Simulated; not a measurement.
Here is a calculation.

File input.yaml:

```yaml
crystal:
  lattice:
    - [4.1085599082, 0.0, 0.0]
    - [-2.054279949, 3.48835025, 0.0]
    - [0.0, 0.0, 5.11800006]
  atoms:
    - { symbol: Te, position: [0.3333333333, 0.6666666667, 0.25] }
    - { symbol: Te, position: [0.6666666667, 0.3333333333, 0.75] }
    - { symbol: Pd, position: [0.0, 0.0, 0.0] }
hamiltonian:
  xc: pbe
  pseudopotentials: { kind: paw }
kpoints:
  mp_grid: { grid: [8, 8, 5] }
scf:
  occupations: { method: fermi_dirac, width: 0.05 }
output:
  forces: true
  stress: true
  eigenvalues: true
```

Potentials or basis: built-in PAW.

Run with:

```bash
$ dft run input.yaml --threads 2 --pin off --max-ram 5632MiB --backend cpu --events-out ev --progress --plain --runs-dir out
```

Question: Predict the band gap on the k mesh.

Answer: None (metal or under the smearing width).

Question: Predict the pressure.

Answer: 5.2 GPa.

Forces in eV/Å, atoms in the order of the input:
```
Te   0.000  0.080  0.808
Te   0.000 -0.080 -0.808
Pd   0.000  0.000  0.000
```

The run has no spin-orbit coupling, so splittings on Te are missing.

Cost: the PBE single point behind this (3 atoms in its input) took 12 s of wall time on 2 threads of AMD EPYC 7571, with a peak memory of 0.47 GiB. The host was shared, and the program was a development build.
